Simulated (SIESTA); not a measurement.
Runs of SIESTA 5.4.2 on Cu2AgO4. The cell holds a slab with vacuum, 7 atoms: a = 3.039 Å, b = 3.039 Å, c = 23.259 Å, α = 90.00°, β = 90.00°, γ = 120.00°. 

```tsv
potentials or basis	gap on the mesh (eV)	largest force (eV/Å)
PseudoDojo 0.4 standard (PBE files), DZP (energy shift 0.003 Ry; two zetas on semicore shells)	none	(b)
PseudoDojo 0.4 standard (PBE files), DZDP (energy shift 0.003 Ry; two zetas on semicore shells)	none	1.28
PseudoDojo 0.4 standard (PBE files), TZP (energy shift 0.003 Ry; two zetas on semicore shells)	none	1.29
PseudoDojo 0.4 standard (PBE files), SZ (energy shift 0.003 Ry)	none	0.73
PseudoDojo 0.4 standard (PBE files), TZDP (energy shift 0.003 Ry; two zetas on semicore shells)	none	(a)
```

Alike in all rows: task single point; level PBE; no spin polarisation; cell as given; k mesh 7 × 7 × 1; smearing fermi-dirac 0.05 eV; grid cutoff 800 Ry; energy shift 0.003 Ry.

Q: Fill in the values left out.

A: (a) 1.33; (b) 1.25.

Caveats: the basis of atomic orbitals isn't converged, which shifts pressures, moduli and gaps; an odd number of electrons without spin polarisation forces a metal; a magnetic or distorted state may lie lower; the run has no spin polarisation; semilocal functionals often make such compounds metallic where correlation or magnetic order opens a gap, which also shifts bond lengths; the basis has no polarisation orbitals (some runs).

A k mesh can miss the band edges, and the runs leave out spin-orbit coupling on Ag.

A gap of «none» marks a metal or a gap under the smearing width.

Run times: 5 timed runs behind this (PBE single point; inputs of 7 atoms) took 23 s to 2.7 min of wall time each (median 1.7 min), on one thread of Arm Neoverse V2. Launch command of the longest: `siesta Cu2AgO4.fdf > Cu2AgO4.out 2>&1`. The hosts were shared with other jobs, which can slow a run.
